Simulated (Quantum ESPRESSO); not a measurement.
Crystal: SrO.

```xyz
2
Lattice="0.0000 2.5663 2.5663 2.5663 0.0000 2.5663 2.5663 2.5663 0.0000" Properties=species:S:1:pos:R:3 pbc="T T T"
Sr    2.5663    2.5663    2.5663
O     0.0000    0.0000    0.0000
```

Program: Quantum ESPRESSO 7.5. Alike in all runs: task single point; cell as given. Hardware: 2 MPI ranks on Arm Neoverse V1 (shared host).

Q: Order these runs on this cell by their wall time, lowest first.
A. level B3LYP(VWN5); potentials or basis SG15 PBE 1.2; spin off; k mesh 6 × 6 × 6; cutoff (eV) 952; smearing fixed; SCF threshold 1e-07 Ry; q mesh for exact exchange 3 × 3 × 3; cutoff for exact exchange 1904.8 eV; mesh quality coarse
B. level PBE; potentials or basis SG15 PBE 1.2; spin off; k mesh 6 × 6 × 6; cutoff (eV) 952; smearing fermi-dirac 0.05 eV; SCF threshold 4e-10 Ry; mesh quality not flagged
C. level PBE; potentials or basis PseudoDojo 0.4 FR PBE standard; spin SOC, no magnetisation; k mesh 4 × 4 × 4; cutoff (eV) 1143; smearing fermi-dirac 0.05 eV; SCF threshold 4e-10 Ry; mesh quality coarse

A: B (5.6 s), C (18 s), A (88 s).

Caveats: some runs use coarse meshes.
